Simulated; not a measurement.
## TiZn2O4, one structure, two calculations

Cell: a computed structure from the Materials Project (it need not be an observed phase).

Space group P4_322 (No. 95); a = 6.0850, c = 8.4702 Å.

| site | Wyckoff | site symmetry | x | y | z |
| --- | --- | --- | --- | --- | --- |
| Ti | 4b | .2. | 0.2386 | 0.5000 | 0.2500 |
| Zn5 | 4a | .2. | 0.0000 | 0.2432 | 0.0000 |
| Zn7 | 4c | ..2 | 0.2538 | 0.2538 | 0.6250 |
| O13 | 8d | 1 | 0.5158 | 0.7337 | 0.7331 |
| O15 | 8d | 1 | 0.7343 | 0.9744 | 0.4986 |

One atom of each set is listed.

First run. The numbers come from a DFT calculation (PBE, plane waves and PAW, scalar-relativistic, 420 eV cutoff, Γ-centred 4×4×3 k-points, Fermi–Dirac smearing 0.02 eV).

```tsv
site	V_zz (10²¹ V/m²)	η
Ti	-0.52	0.19
Zn5	-1.42	0.68
Zn7	0.70	0.04
O13	3.49	0.29
O15	3.30	0.40
```

Second run. The same atoms and settings, except that the functional is r2SCAN and the cutoff is 500 eV.

Task: What does the second run give?

Result: 

| site | V_zz | η | change of V_zz |
| --- | --- | --- | --- |
| Ti | -0.56 | 0.17 | -0.04 |
| Zn5 | -1.40 | 0.72 | +0.02 |
| Zn7 | 0.72 | 0.04 | +0.02 |
| O13 | 3.27 | 0.21 | -0.22 |
| O15 | 3.07 | 0.31 | -0.23 |

The largest change of V_zz is on O15, from 3.30 to 3.07. In per cent, |V_zz| changes by +8 on Ti, -1 to +2 on Zn, -7 to -6 on O (all sites that start above 0.5).

For the second run: At this cell the r2SCAN pressure is -7 GPa, so with r2SCAN the cell would shrink if it were relaxed. The entry's cell may itself be off. With these PAW files V_zz is typically within 2 to 3 % of all-electron values, but misses above 10 % occur on Zn.

Time and hardware: of two timed runs behind this (inputs of 28 atoms), the shorter took 1.9 min of wall time and the longer 3 min, on one thread of Arm Neoverse V2. Launch command: `dft run input.yaml --threads 1 --pin off --max-ram 2560MiB --backend cpu --events-out ev --progress --plain --runs-dir out`. The hosts were shared, and the program was a development build.
